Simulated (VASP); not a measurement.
# TiH (P4_2/mmc) in VASP: a series of runs

Aim: see how the results for TiH move with the level of theory and the settings. Levels: HSE(alpha, omega). Tasks: single point.

Everything below comes from runs of VASP 6.6.1. Logs are shortened: lines on timing, memory, paths and dates and some standing lists are left out, and cuts for length are marked.

## (1) The crystal as given

It takes space group P4_2/mmc (No. 131, tetragonal). Conventional cell: a = 2.947 Å, b = 2.947 Å, c = 4.568 Å, α = 90.00°, β = 90.00°, γ = 90.00°. Around Ti (site symmetry mmm) lie 4 H at 1.86 Å. H (site symmetry -4m2) is surrounded by 4 Ti at 1.86 Å.

The cell comes from a database or a generator and needn't be the stable form of this composition.

## (2) Single point, HSE(alpha, omega)

File POSCAR:

```
TiH
1.0
    2.9474928546      0.0000000000      0.0000000000
    0.0000000000      2.9474928546      0.0000000000
    0.0000000000      0.0000000000      4.5681404800
Ti H
2 2
Direct
    0.0000000000      0.5000000000      0.0000000000
    0.5000000000      0.0000000000      0.5000000000
    0.0000000000      0.0000000000      0.7500000000
    0.0000000000      0.0000000000      0.2500000000
```

File INCAR.step1:

```
ALGO = Normal
EDIFF = 1E-5
ENCUT = 520
GGA = PE
ISIF = 2
ISMEAR = -1
LASPH = T
LCHARG = F
LREAL = F
LWAVE = T
NBANDS = 21
NELM = 60
PREC = Accurate
SIGMA = 0.05
```

File INCAR.step2:

```
AEXX = 0.05
ALGO = Normal
EDIFF = 1E-6
ENCUT = 520
GGA = PE
HFSCREEN = 0.2
ISIF = 2
ISMEAR = -1
ISTART = 1
LASPH = T
LCHARG = F
LHFCALC = T
LREAL = F
LWAVE = F
NBANDS = 21
NELM = 60
PREC = Accurate
PRECFOCK = Fast
SIGMA = 0.05
```

File KPOINTS:

```
k-points
0
Gamma
  5 5 3
```

Potentials or basis: VASP PAW PBE potentials, release 64 (Ti_sv, H).

Started as:

```bash
cat potpaw_PBE.64/Ti_sv/POTCAR potpaw_PBE.64/H/POTCAR > POTCAR
cp INCAR.step1 INCAR
mpirun -np 1 vasp_std > vasp.out
cp INCAR.step2 INCAR
mpirun -np 1 vasp_std > vasp.out
```

OUTCAR:

```text
AEXX = 0.05
   EDIFF = 1E-6
   ENCUT = 520
   GGA = PE
   HFSCREEN = 0.2
   ISIF = 2
   ISMEAR = -1
   ISTART = 1
   LASPH = T
   LHFCALC = T
   LREAL = F
   NELM = 60
   PREC = Accurate
   PRECFOCK = Fast

 ion  position               nearest neighbor table
   1  0.000  0.500  0.000-   3 1.86   4 1.86   3 1.86   4 1.86
   2  0.500  0.000  0.500-   3 1.86   4 1.86   3 1.86   4 1.86
   3  0.000  0.000  0.750-   1 1.86   2 1.86   1 1.86   2 1.86
   4  0.000  0.000  0.250-   1 1.86   2 1.86   1 1.86   2 1.86

  LATTYP: Found a simple tetragonal cell.
 ALAT       =     2.9474928546
 C/A-ratio  =     1.5498393738

  Lattice vectors:

 A1 = (   2.9474928546,   0.0000000000,   0.0000000000)
 A2 = (   0.0000000000,   2.9474928546,   0.0000000000)
 A3 = (   0.0000000000,   0.0000000000,   4.5681404800)

Analysis of symmetry for initial positions (statically):
=====================================================================
 Subroutine PRICEL returns:
 Original cell was already a primitive cell.

 Routine SETGRP: Setting up the symmetry group for a
 simple tetragonal supercell.

 Subroutine GETGRP returns: Found 16 space group operations
 (whereof  8 operations were pure point group operations)
 out of a pool of 16 trial point group operations.

The static configuration has the point symmetry D_2h.
 The point group associated with its full space group is D_4h.

Analysis of symmetry for dynamics (positions and initial velocities):
=====================================================================
 Subroutine PRICEL returns:
 Original cell was already a primitive cell.

 Routine SETGRP: Setting up the symmetry group for a
 simple tetragonal supercell.

 Subroutine GETGRP returns: Found 16 space group operations
 (whereof  8 operations were pure point group operations)
 out of a pool of 16 trial point group operations.

The dynamic configuration has the point symmetry D_2h.
 The point group associated with its full space group is D_4h.

 Subroutine INISYM returns: Found 16 space group operations
 (whereof  8 operations are pure point group operations),
 and found     1 'primitive' translations

----------------------------------------------------------------------------------------

                                     Primitive cell

  volume of cell :      39.6867

  direct lattice vectors                    reciprocal lattice vectors
     2.947492855  0.000000000  0.000000000     0.339271391  0.000000000  0.000000000
     0.000000000  2.947492855  0.000000000     0.000000000  0.339271391  0.000000000
     0.000000000  0.000000000  4.568140480     0.000000000  0.000000000  0.218907454

  length of vectors
     2.947492855  2.947492855  4.568140480     0.339271391  0.339271391  0.218907454

  position of ions in fractional coordinates (direct lattice)
     0.000000000  0.500000000  0.000000000
     0.500000000  0.000000000  0.500000000
     0.000000000  0.000000000  0.750000000
     0.000000000  0.000000000  0.250000000

  ion indices of the primitive-cell ions
   primitive index   ion index
                 1           1
                 2           2
                 3           3
                 4           4

----------------------------------------------------------------------------------------

 KPOINTS: k-points

Automatic generation of k-mesh.
 Grid dimensions read from file:
 generate k-points for:    5    5    3

 Generating k-lattice:

  Cartesian coordinates                     Fractional coordinates (reciprocal lattice)
     0.067854278  0.000000000  0.000000000     0.200000000  0.000000000  0.000000000
     0.000000000  0.067854278  0.000000000     0.000000000  0.200000000  0.000000000
     0.000000000  0.000000000  0.072969151     0.000000000  0.000000000  0.333333333

  Length of vectors
     0.067854278  0.067854278  0.072969151

  Shift w.r.t. Gamma in fractional coordinates (k-lattice)
     0.000000000  0.000000000  0.000000000

 Subroutine IBZKPT returns following result:
 ===========================================

 Found     12 irreducible k-points:

 Following reciprocal coordinates:
            Coordinates               Weight
  0.000000  0.000000  0.000000      1.000000
  0.200000  0.000000  0.000000      4.000000
  0.400000  0.000000  0.000000      4.000000
  0.200000  0.200000  0.000000      4.000000
  0.400000  0.200000  0.000000      8.000000
  0.400000  0.400000  0.000000      4.000000
  0.000000  0.000000  0.333333      2.000000
  0.200000  0.000000  0.333333      8.000000
  0.400000  0.000000  0.333333      8.000000
  0.200000  0.200000  0.333333      8.000000
  0.400000  0.200000  0.333333     16.000000
  0.400000  0.400000  0.333333      8.000000
   k-points           NKPTS =     12   k-points in BZ     NKDIM =     75   number of bands    NBANDS=     21
   number of dos      NEDOS =    301   number of ions     NIONS =      4
   total plane-waves  NPLWV =  20736
   dimension x,y,z NGX =    24 NGY =   24 NGZ =   36
   dimension x,y,z NGXF=    48 NGYF=   48 NGZF=   72
   ions per type =               2   2
   NGX,Y,Z   is equivalent  to a cutoff of  13.54, 13.54, 13.10 a.u.
   NGXF,Y,Z  is equivalent  to a cutoff of  27.07, 27.07, 26.20 a.u.
 SYSTEM =  unknown system
   PREC   = accura    normal or accurate (medium, high low for compatibility)
   ISTART =      1    job   : 0-new  1-cont  2-samecut
   ICHARG =      0    charge: 1-file 2-atom 10-const
   ISPIN  =      1    spin polarized calculation?
   LNONCOLLINEAR =      F non collinear calculations
   LSORBIT =      F    spin-orbit coupling
   LASPH  =      T    aspherical Exc in radial PAW
   ENCUT  =  520.0 eV  38.22 Ry    6.18 a.u.   5.48  5.48  8.49*2*pi/ulx,y,z
   NELM   =     60;   NELMIN=  2; NELMDL=  0     # of ELM steps
   EDIFF  = 0.1E-05   stopping-criterion for ELM
   LREAL  =      F    real-space projection
   EDIFFG = 0.1E-04   stopping-criterion for IOM
   NSW    =      0    number of steps for IOM
   IBRION =     -1    ionic relax: 0-MD 1-quasi-New 2-CG
   NFREE  =      0    steps in history (QN), initial steepest desc. (CG)
   ISIF   =      2    stress and relaxation
   ISYM   =      3    0-nonsym 1-usesym 2-fastsym
   POTIM  = 0.5000    time-step for ionic-motion
   TEBEG  =    0.0;   TEEND  =   0.0 temperature during run
   PSTRESS=    0.0 pullay stress
[... 28 lines left out ...]
 non-spin polarized calculation
  energy-cutoff  :      520.00
  volume of cell :       39.69
 maximum number of plane-waves:      1085
 NGX is ok and might be reduce to    24
  NGX = 12; NGY = 12; NGZ = 18

 number of electron      25.9999998 magnetization

 Free energy of the ion-electron system (eV)
  ---------------------------------------------------
  ext. energy  EPLUGINS =         0.00000000
  ---------------------------------------------------
  free energy    TOTEN  =       -24.84734028 eV

  energy without entropy =      -24.83282552  energy(sigma->0) =      -24.84008290

 E-fermi :   7.7430     XC(G=0): -11.0386

 val. band max:        7.6440990486   @ k =   0.0000   0.0000   0.0000
 cond. band min:       7.7605191645   @ k =   0.2000   0.0000   0.0000
 fundamental gap:      0.1164201159
 Fermi energy:         7.7429724777

 k-point     1 :       0.0000    0.0000    0.0000
  band No.  band energies     occupation
      1     -50.3684      2.00000
      2     -50.2836      2.00000
      3     -26.5004      2.00000
      4     -26.1484      2.00000
      5     -26.1484      2.00000
      6     -26.0513      2.00000
[... 13 lines left out ...]
     20      10.8086      0.00000
     21      15.4223      0.00000

 k-point     2 :       0.2000    0.0000    0.0000
  band No.  band energies     occupation
      1     -50.3476      2.00000
      2     -50.2789      2.00000
      3     -26.4424      2.00000
      4     -26.2673      2.00000
      5     -26.1302      2.00000
      6     -26.1297      2.00000
[... 13 lines left out ...]
     20      11.4984      0.00000
     21      14.6038      0.00000

 k-point     3 :       0.4000    0.0000    0.0000
  band No.  band energies     occupation
      1     -50.3059      2.00000
      2     -50.2791      2.00000
      3     -26.4595      2.00000
      4     -26.3213      2.00000
      5     -26.3055      2.00000
      6     -26.1646      2.00000
[... 13 lines left out ...]
     20      12.3354      0.00000
     21      13.3021      0.00000

 k-point     4 :       0.2000    0.2000    0.0000
  band No.  band energies     occupation
      1     -50.3285      2.00000
      2     -50.2727      2.00000
      3     -26.3921      2.00000
      4     -26.2953      2.00000
      5     -26.2054      2.00000
      6     -26.1632      2.00000
[... 13 lines left out ...]
     20      12.0471      0.00000
     21      14.4534      0.00000

 k-point     5 :       0.4000    0.2000    0.0000
  band No.  band energies     occupation
      1     -50.2909      2.00000
      2     -50.2693      2.00000
      3     -26.4683      2.00000
      4     -26.3228      2.00000
      5     -26.2757      2.00000
      6     -26.1959      2.00000
[... 13 lines left out ...]
     20      12.3854      0.00000
     21      13.8031      0.00000

 k-point     6 :       0.4000    0.4000    0.0000
  band No.  band energies     occupation
      1     -50.2640      2.00000
      2     -50.2558      2.00000
      3     -26.5445      2.00000
      4     -26.3739      2.00000
      5     -26.2929      2.00000
      6     -26.2142      2.00000
[... 13 lines left out ...]
     20      11.8723      0.00000
     21      15.0910      0.00000

 k-point     7 :       0.0000    0.0000    0.3333
  band No.  band energies     occupation
      1     -50.3473      2.00000
      2     -50.3049      2.00000
      3     -26.3922      2.00000
      4     -26.1679      2.00000
      5     -26.1261      2.00000
      6     -26.1261      2.00000
[... 13 lines left out ...]
     20      10.6105      0.00000
     21      15.3731      0.00000

 k-point     8 :       0.2000    0.0000    0.3333
  band No.  band energies     occupation
      1     -50.3305      2.00000
      2     -50.2961      2.00000
      3     -26.4041      2.00000
      4     -26.2699      2.00000
      5     -26.1726      2.00000
      6     -26.1134      2.00000
[... 13 lines left out ...]
     20      10.6534      0.00000
     21      15.3347      0.00000

 k-point     9 :       0.4000    0.0000    0.3333
  band No.  band energies     occupation
      1     -50.2994      2.00000
      2     -50.2855      2.00000
      3     -26.5400      2.00000
      4     -26.4128      2.00000
      5     -26.1796      2.00000
      6     -26.1173      2.00000
[... 13 lines left out ...]
     20      11.0906      0.00000
     21      13.7529      0.00000

 k-point    10 :       0.2000    0.2000    0.3333
  band No.  band energies     occupation
      1     -50.3145      2.00000
      2     -50.2867      2.00000
      3     -26.3798      2.00000
      4     -26.3104      2.00000
      5     -26.2050      2.00000
      6     -26.1720      2.00000
[... 13 lines left out ...]
     20      11.3596      0.00000
     21      15.3346      0.00000

 k-point    11 :       0.4000    0.2000    0.3333
  band No.  band energies     occupation
      1     -50.2856      2.00000
      2     -50.2745      2.00000
      3     -26.5050      2.00000
      4     -26.3813      2.00000
      5     -26.2329      2.00000
      6     -26.1731      2.00000
[... 13 lines left out ...]
     20      11.7819      0.00000
     21      13.6891      0.00000

 k-point    12 :       0.4000    0.4000    0.3333
  band No.  band energies     occupation
      1     -50.2619      2.00000
      2     -50.2578      2.00000
      3     -26.4898      2.00000
      4     -26.3723      2.00000
      5     -26.3391      2.00000
      6     -26.2581      2.00000
[... 13 lines left out ...]
     20      13.0004      0.00000
     21      13.3645      0.00000

------------------------ aborting loop because EDIFF is reached ----------------------------------------

  FORCE on cell =-STRESS in cart. coord.  units (eV):
  Direction    XX          YY          ZZ          XY          YZ          ZX
  --------------------------------------------------------------------------------------
  -------------------------------------------------------------------------------------
  Total       -0.0238341     -0.0238341      0.1315513     -0.0000000      0.0000000      0.0000000
  in kB       -0.9621966     -0.9621966      5.3108116     -0.0000000      0.0000000      0.0000000
  external PRESSURE =       1.1288061 kB  Pullay stress =       0.0000000 kB

 VOLUME and BASIS-vectors are now :
 -----------------------------------------------------------------------------
  energy-cutoff  :      520.00
  volume of cell :       39.69
      direct lattice vectors                 reciprocal lattice vectors
     2.947492855  0.000000000  0.000000000     0.339271391  0.000000000  0.000000000
     0.000000000  2.947492855  0.000000000     0.000000000  0.339271391  0.000000000
     0.000000000  0.000000000  4.568140480     0.000000000  0.000000000  0.218907454

 POSITION                                       TOTAL-FORCE (eV/Angst)
 -----------------------------------------------------------------------------------
      0.00000      1.47375      0.00000        -0.000000      0.000000     -0.000000
      1.47375      0.00000      2.28407        -0.000000      0.000000     -0.000000
      0.00000      0.00000      3.42611         0.000000      0.000000      0.000000
      0.00000      0.00000      1.14204        -0.000000     -0.000000     -0.000000
 -----------------------------------------------------------------------------------
    total drift:                               -0.000000     -0.000001      0.000000

  FREE ENERGIE OF THE ION-ELECTRON SYSTEM (eV)
  ---------------------------------------------------
  free  energy   TOTEN  =       -24.8473402766 eV

  energy  without entropy=      -24.8328255218  energy(sigma->0) =      -24.84008290
```

It took 6.2 min on 1 thread of Intel Xeon Platinum 8488C (Sapphire Rapids), shared host; peak memory 0.26 GiB.

Results:

| Property | Result |
| --- | --- |
| Free energy | -24.8473 eV |
| Pressure | 0.1 GPa |
| Band gap on the k mesh | none (metal or under the smearing width) |

Stress tensor (GPa, compression positive):
```
-0.10  0.00  0.00
 0.00 -0.10  0.00
 0.00  0.00  0.53
```

Levels at points of the mesh, in eV from the Fermi level:
```csv
k point,band 9,band 10,band 11,band 12,band 13,band 14,band 15,band 16,band 17,band 18
"(0.00, 0.00, 0.00)",-9.62,-4.24,-2.97,-2.68,-0.10,0.53,0.53,1.54,2.39,3.04
```

Caveat: the k mesh is coarse (spacing up to 0.46 Å⁻¹), so the values aren't converged, least of all with exact exchange; the PAW data sets were made with another functional, which shifts forces and pressure a little.

## (3) Single point, HSE(alpha, omega)

POSCAR is that of step 2.

INCAR.step1 is that of step 2.

Changes to INCAR.step2 since step 2:

```diff
@@ -1,2 +1,2 @@
-AEXX = 0.05
+AEXX = 0.1
 ALGO = Normal
```

KPOINTS is that of step 2.

Potentials or basis: VASP PAW PBE potentials, release 64 (Ti_sv, H).

Started as:

```bash
cat potpaw_PBE.64/Ti_sv/POTCAR potpaw_PBE.64/H/POTCAR > POTCAR
cp INCAR.step1 INCAR
mpirun -np 1 vasp_std > vasp.out
cp INCAR.step2 INCAR
mpirun -np 1 vasp_std > vasp.out
```

It took 6.7 min on 1 thread of Intel Xeon Platinum 8488C (Sapphire Rapids), shared host; peak memory 0.25 GiB.

It converged, with:

- Free energy: -25.7663 eV
- Pressure: -0.7 GPa
- Band gap on the k mesh: 0.08 eV, indirect (least direct gap 0.22 eV)

Stress tensor (GPa, compression positive):
```
-0.70  0.00  0.00
 0.00 -0.70  0.00
 0.00  0.00 -0.56
```

Levels at points of the mesh, in eV from the valence-band top:
```
           k point  band 10  band 11  band 12  band 13  band 14  band 15  band 16  band 17
(0.00, 0.00, 0.00)    -4.46    -3.12    -2.86    -0.10     0.60     0.60     1.66     2.54
```

Caveat: the k mesh is coarse (spacing up to 0.46 Å⁻¹), so the values aren't converged, least of all with exact exchange; the PAW data sets were made with another functional, which shifts forces and pressure a little; an odd mesh through Γ misses points on the zone boundary, where band edges often lie.

## (4) Single point, HSE(alpha, omega)

POSCAR is that of step 3.

INCAR.step1 is that of step 3.

Changes to INCAR.step2 since step 3:

```diff
@@ -1,2 +1,2 @@
-AEXX = 0.1
+AEXX = 0.15
 ALGO = Normal
```

KPOINTS is that of step 3.

Started as:

```bash
cat potpaw_PBE.64/Ti_sv/POTCAR potpaw_PBE.64/H/POTCAR > POTCAR
cp INCAR.step1 INCAR
mpirun -np 1 vasp_std > vasp.out
cp INCAR.step2 INCAR
mpirun -np 1 vasp_std > vasp.out
```

Wall time 6.3 min (1 thread of Intel Xeon Platinum 8488C (Sapphire Rapids), shared host); peak memory 0.26 GiB.

It converged, with:

| Property | Result |
| --- | --- |
| Free energy | -26.7022 eV |
| Pressure | -1.4 GPa |
| Band gap on the k mesh | 0.09 eV, indirect (least direct gap 0.27 eV) |

Stress tensor (GPa, compression positive):
```
-1.27  0.00  0.00
 0.00 -1.27  0.00
 0.00  0.00 -1.65
```

Levels at points of the mesh, in eV from the valence-band top:
| k point | band 9 | band 10 | band 11 | band 12 | band 13 | band 14 | band 15 | band 16 | band 17 | band 18 |
| --- | --- | --- | --- | --- | --- | --- | --- | --- | --- | --- |
| (0.00, 0.00, 0.00) | -10.27 | -4.66 | -3.26 | -3.02 | -0.06 | 0.69 | 0.69 | 1.79 | 2.72 | 3.35 |

Caveat: the k mesh is coarse (spacing up to 0.46 Å⁻¹), so the values aren't converged, least of all with exact exchange; the PAW data sets were made with another functional, which shifts forces and pressure a little; an odd mesh through Γ misses points on the zone boundary, where band edges often lie.

## (5) Single point, HSE(alpha, omega)

POSCAR is that of step 4.

INCAR.step1 is that of step 4.

Changes to INCAR.step2 since step 4:

```diff
@@ -1,2 +1,2 @@
-AEXX = 0.15
+AEXX = 0.2
 ALGO = Normal
```

KPOINTS is that of step 4.

Started as:

```bash
cat potpaw_PBE.64/Ti_sv/POTCAR potpaw_PBE.64/H/POTCAR > POTCAR
cp INCAR.step1 INCAR
mpirun -np 1 vasp_std > vasp.out
cp INCAR.step2 INCAR
mpirun -np 1 vasp_std > vasp.out
```

Wall time 6.8 min (1 thread of Intel Xeon Platinum 8488C (Sapphire Rapids), shared host); peak memory 0.26 GiB.

It converged, with:

* Free energy: -27.6547 eV
* Pressure: -2.1 GPa
* Band gap on the k mesh: 0.06 eV, indirect (least direct gap 0.33 eV)

Stress tensor (GPa, compression positive):
```
-1.81  0.00  0.00
 0.00 -1.81  0.00
 0.00  0.00 -2.71
```

Levels at points of the mesh, in eV from the valence-band top:
```
           k point  band 10  band 11  band 12  band 13  band 14  band 15  band 16  band 17
(0.00, 0.00, 0.00)    -4.87    -3.40    -3.18    -0.02     0.78     0.78     1.93     2.90
```

Caveat: the k mesh is coarse (spacing up to 0.46 Å⁻¹), so the values aren't converged, least of all with exact exchange; the PAW data sets were made with another functional, which shifts forces and pressure a little; an odd mesh through Γ misses points on the zone boundary, where band edges often lie.

## (6) For comparison

An earlier run on the cell as given: functional PBE; potentials or basis VASP PAW PBE potentials, release 64 (Ti_sv, H); cutoff 520 eV; k mesh 9 × 9 × 6; occupations fermi-dirac, width 0.05 eV; no spin polarisation.

- Pressure: 1.0 GPa
- Band gap on the k mesh: none (metal or under the smearing width)

## (7) Overview

```tsv
level	k mesh	share of exact exchange	grid for exact exchange (PRECFOCK)	mesh quality	gap on the mesh (eV)	pressure (GPa)
HSE(alpha, omega)	5 × 5 × 3	0.05	Fast	coarse	none	0.1
HSE(alpha, omega)	5 × 5 × 3	0.1	Fast	coarse	0.08	-0.7
HSE(alpha, omega)	5 × 5 × 3	0.15	Fast	coarse	0.09	-1.4
HSE(alpha, omega)	5 × 5 × 3	0.2	Fast	coarse	0.06	-2.1
PBE	9 × 9 × 6	-	-	not flagged	none	1.0
```

Alike in all rows: task single point; potentials or basis VASP PAW PBE potentials, release 64 (Ti_sv, H); no spin polarisation; cell as given; cutoff (eV) 520; smearing fermi-dirac 0.05 eV.

Caveats: some runs use coarse meshes; the PAW data sets were made with another functional, which shifts forces and pressure a little (some runs); an odd mesh through Γ misses points on the zone boundary, where band edges often lie (some runs).

Total energies depend on the potentials used, so only differences within one code and one set of settings carry meaning.
